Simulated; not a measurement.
## CuBiSCl₂ single point

Input file of the program:

```yaml
crystal:
  lattice:
    - [3.994608, 0.0, 0.0]
    - [1.997304, -6.434247, 0.0]
    - [0.0, 0.0, -8.652467]
  atoms:
    - { symbol: Bi, position: [0.2997, 0.4006, 0.75] }
    - { symbol: Bi, position: [0.7003, 0.5994, 0.25] }
    - { symbol: Cl, position: [0.35239, 0.29522, 0.43825] }
    - { symbol: Cl, position: [0.64761, 0.70478, 0.93825] }
    - { symbol: Cl, position: [0.64761, 0.70478, 0.56175] }
    - { symbol: Cl, position: [0.35239, 0.29522, 0.06175] }
    - { symbol: Cu, position: [0.0, 0.0, 0.5] }
    - { symbol: Cu, position: [0.0, 0.0, 0.0] }
    - { symbol: S, position: [0.93727, 0.12546, 0.75] }
    - { symbol: S, position: [0.06273, 0.87454, 0.25] }
  symmetry: { tolerance: 0.0003 }
kpoints:
  mp_grid: { grid: [7, 7, 3], shift: [0, 0, 0] }
  band_path:
    path:
      - [0.0, 0.0, 0.0]
      - [0.0, -0.5, 0.0]
      - [0.45182043, -0.27408978, 0.0]
      - [0.54817957, 0.27408978, 0.0]
      - [0.0, 0.0, 0.0]
      - [0.0, 0.0, -0.5]
      - [0.54817957, 0.27408978, -0.5]
      - [0.45182043, -0.27408978, -0.5]
      - [0.0, -0.5, -0.5]
      - [0.0, -0.5, 0.0]
      - [0.0, 0.0, 0.0]
    npoints: 6
magnetization:
  spin_polarized: false
scf:
  occupations: { method: fermi_dirac }
  lower_state_search: "off"
  max_iter: 200
hamiltonian:
  pseudopotentials: { kind: paw }
  xc: pbesol
basis:
  ecutwfc: 420
  fft_grid_basis: typed
output:
  forces: true
  stress: true
  eigenvalues: true
  bader: true
  populations: true
  elf: true
  write_potential: true
  volumetric_format: npy
  dos:
    e_range: [-12, 8]
    de: 0.05
    projected: { site_lists: { Bi: [Bi], Cl: [Cl], Cu: [Cu], S: [S] } }
checkpoint:
  read: saved_state
```

The run starts from an earlier solution of this cell. 

Parts of the output:

```
Pseudopotentials: kind: paw
Pseudopotential: Bi, paw, valence charge 15, recommended cutoff 420 eV (normal), Bi.paw
Pseudopotential: Cl, paw, valence charge 7, recommended cutoff 420 eV (normal), Cl.paw
Pseudopotential: Cu, paw, valence charge 19, recommended cutoff 420 eV (normal), Cu.paw
Pseudopotential: S, paw, valence charge 6, recommended cutoff 420 eV (normal), S.paw
Functional definition: PBEsol
  exchange = pbesol_x
  correlation = pbesol_c
Crystal: 10 atoms, lattice volume = 222.388 Å³
Basis set: ecut = 420 eV, 4375 PW (Γ), exchange–correlation on 54×96×120 points (8 copies of the dense FFT grid, shifted against one another)
Bands: 65, of which v1, the nominal top of the filled ones, is band 54 counted from 1 (53 counted from 0)
Symmetry: 8 space group operations
Space group: Cmcm (ITA 63), of the structure as read, at distance tolerance 1.8e-3 Å
k-points: 32 of 147
Initial density: read from a saved state, or passed on in memory by an earlier SCF of this step, an earlier step, the calling program or the single point that the run made first
Functional: x = pbesol(κ = 0.804, μ = 0.1235), c = pbesol(β = 0.046)
SCF iter   1: F=—  Δρ=8.85e-4  dr2=1.59e-3
SCF iter   2: F=—  Δρ=8.25e-4  dr2=8.82e-4
SCF iter   3: F=—  Δρ=3.21e-4  dr2=1.89e-4
SCF iter   4: F=—  Δρ=9.71e-5  dr2=1.78e-5
SCF iter   5: F=—  Δρ=2.37e-5  dr2=1.49e-6
SCF iter   6: F=—  Δρ=6.97e-6  dr2=1.28e-7
SCF iter   7: F=-43680.3623 eV  Δρ=6.69e-6  dr2=7.72e-8
Free energy (F): -43680.3623 eV
Harris-Foulkes:  -43680.3623 eV  (|F-HF|=5.17e-8)
Internal energy: -43680.3533 eV  (E = F + TS)
E sigma→0 (E₀):  -43680.3578 eV
Entropy (-TS):   -0.0090 eV (-0.896 meV/atom)
Fermi energy:    8.1655 eV
--- Per-component energies (eV) ---
  E_band       = -1274.3881
  E_kinetic    = 2054.5706
  E_local      = -16075.7911  (includes V_loc(G=0)·N_el)
  E_nonlocal   = 2115.2326
  E_hartree    = 6661.0645
  E_xc         = -1088.4895
  E_vxc        = -1170.7057  (∫ρ·V_xc dr)
  E_paw        = -28031.9712  (= ΣΔE_a)
  E_vpaw       = -1519.8584  (= ΣTr[D̂ρ^β])
  E_aug_tail   =  0.0000  (compensation charges beyond the density's cutoff)
  E_ewald      = -9315.9986
  E_core_change = 1.0295  (= ΣΔE_core)
  E_smearing   = -0.0090  (= −TS)
--- Stress (GPa, compression-positive) ---
       -1.4953       0.0000       0.0000
        0.0000      -1.7233       0.0000
        0.0000       0.0000      -5.0601
  P = ⅓ Tr σ = -2.7595 GPa (-27.595 kbar)
--- Löwdin populations: 10 sites ---
  site symbol       q [e]
     0     Bi     14.0789
     1     Bi     14.0789
     2     Cl      7.4101
     3     Cl      7.4101
     4     Cl      7.4101
     5     Cl      7.4101
     6     Cu     18.4548
     7     Cu     18.4548
     8      S      6.4110
     9      S      6.4110
  spilling = 0.0044 (of n_electrons = 108.0000)
--- Bader charges: 10 sites ---
  site symbol  charge [e]  shift [e]
     0     Bi      1.3985     0.0005
     1     Bi      1.3985     0.0005
     2     Cl     -0.6167     0.0000
     3     Cl     -0.6167     0.0000
     4     Cl     -0.6167     0.0000
     5     Cl     -0.6167     0.0000
     6     Cu      0.5622     0.0002
     7     Cu      0.5622     0.0002
     8      S     -0.7274     0.0003
     9      S     -0.7274     0.0003
```

Origin: a database entry at a rescaled volume.

Run time: the run behind this (10 atoms in its input) took 1.7 min of wall time on one thread (processor not recorded). The program was a development build.
